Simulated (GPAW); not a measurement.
Al2O3, 5 atoms in the cell. It takes space group Pm (No. 6, monoclinic). The conventional cell has a = 2.872 Å, b = 9.337 Å, c = 2.884 Å, α = 90.00°, β = 119.57°, γ = 90.00°. Al (site symmetry 1) is surrounded by 3 O at 1.79 to 1.80 Å. O (site symmetry 1) has 3 Al at 1.79 to 1.80 Å as nearest neighbours. O (site symmetry m) is surrounded by 6 Al at 2.17 to 2.18 Å. The cell comes from a database or a generator and needn't be the stable form of this composition. The cell isn't the ideal one: strain = 0.01.

| Property | Result |
| --- | --- |
| Program | GPAW 26.7.0 |
| Task | single point |
| Functional | PBE |
| Potentials or basis | GPAW PAW data sets (gpaw-data 1.2.1) |
| Cutoff | 800 eV |
| Basis | pw |
| k mesh | 8 × 8 × 3 |
| Occupations | fermi-dirac, width 0.05 eV |
| Spin | no spin polarisation |
| Maxiter | 150 |

Potentials or basis: GPAW PAW data sets (gpaw-data 1.2.1), pw.

The run is started by

```bash
$ OMP_NUM_THREADS=1 python run.py
```

Hardware: 1 thread of Arm Neoverse V1, on a shared host.

Task: Estimate the wall time of this run.

Result: Run time: 92 s on 1 thread of Arm Neoverse V1, with other jobs on the host, peak memory 0.3 GiB. Counts: scf iterations 11, plane waves 3511, bands 24, k points 68.
